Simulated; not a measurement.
Method: DFT r2SCAN, scalar-relativistic, plane waves, PAW. Settings: cutoff 500 eV, Γ-centred meshes no coarser than 0.19 Å⁻¹ for metals and 0.3 Å⁻¹ for insulators (2π included), Gaussian smearing.

These are static lattice energies at zero pressure. The comparison covers the computed candidates alone. The k mesh leaves about 4 meV/atom of noise in metals. No dispersion correction is applied, so the spacing between layers, chains or molecules is poorly fixed, and with it the volume and density (Sb Cmce). Spin–orbit coupling is left out. No run is spin-polarised.

17 distinct structures were compared, and only named types are asked about.

Question: Which is lower for Sb, the simple hexagonal or the simple cubic structure, and by how much?

Answer: The simple cubic structure, by 163 meV/atom. It takes 29.4 Å³/atom against 28.7.

Question: Which is lower for Sb, the beta-tin or the hcp structure, and by how much?

Answer: The beta-tin structure, by 248 meV/atom. It takes 29.1 Å³/atom against 27.1.

Question: Which is lower for Sb, the black phosphorus or the grey arsenic (A7) structure, and by how much?

Answer: The grey arsenic (A7) structure, by 29 meV/atom. It takes 31.6 Å³/atom against 33.8.

Cost: 28 of the runs behind this (r2SCAN cell relaxation) took 8.9 s to 12 min of wall time each (median 2.6 min), on 1 to 4 threads of AMD EPYC 9R45 (Zen 5) or Intel Xeon Platinum 8488C (Sapphire Rapids), where recorded. Some hosts were shared with other jobs. The program was a development build.
